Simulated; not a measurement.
**SrVO3: a fit and a missing row**

SrVO3, Pm-3m, a = 3.859 Å. The structure is a COD entry; whether it is the stable form wasn't checked. The program: PBE, PAW, 420 eV, Γ-centred 10×10×10 mesh on 5 atoms, Gaussian smearing 0.10 eV; collinear spin, largest moment 0.3 μB. Symmetry fixes shape and atoms, so the cell is only scaled; pressure is positive in compression.

| V (Å³/atom) | P (GPa) |
| --- | --- |
| 10.803 | 12.80 |
| 11.148 | 5.88 |
| 11.492 | 0.01 |
| 11.837 | ? |
| 12.182 | -9.19 |

Q: Take V0 = 11.492 Å³/atom, count pressures from its P0 = 0.01 GPa, fit the third-order Birch–Murnaghan form to the other rows, and predict the missing pressure.

A: With the Eulerian strain f = ½[(V0/V)^(2/3) − 1] and y = (P − P0)/[3f(1 + 2f)^(5/2)], the form is the line y = B0 + 1.5 B0 (B0′ − 4) f. Rows (f, y): 0.02104, 182.8; 0.01023, 181.8; -0.01906, 177.3. Means f = 0.004070, y = 180.63; Σ(Δf)² = 0.0008609, ΣΔfΔy = 0.1211; the slope is their ratio. y = 180.1 + 140.6 f GPa, so B0 = 180.1 GPa and B0′ = 4 + 2 × (140.6)/(3 × 180.1) = 4.52. At V = 11.837, f = -0.00976, y = 178.73 and P = -4.97 GPa. The run gave -4.97 GPa, the same to the digits shown. Note that the largest moment runs from 0.21 to 0.33 μB along the series.

The largest moment runs from 0.21 to 0.33 μB along the series, so B0 and B0′ hold the change of the moment too.

Moments started parallel, and an antiferromagnetic order may lie lower.

Symmetry holds off the tilts and polar distortions that many cubic perovskites undergo.

Wall times with 5 atoms in the input, where recorded: PBE single point (4 runs), 2.6 to 2.9 s each on 2 threads of AMD EPYC 9R45 (Zen 5); PBE cell relaxation, 76 s on one thread of Intel Xeon Platinum 8175M (Skylake/Cascade Lake). Each time covers all that its run computed. The hosts were shared with other jobs. The program was a development build.
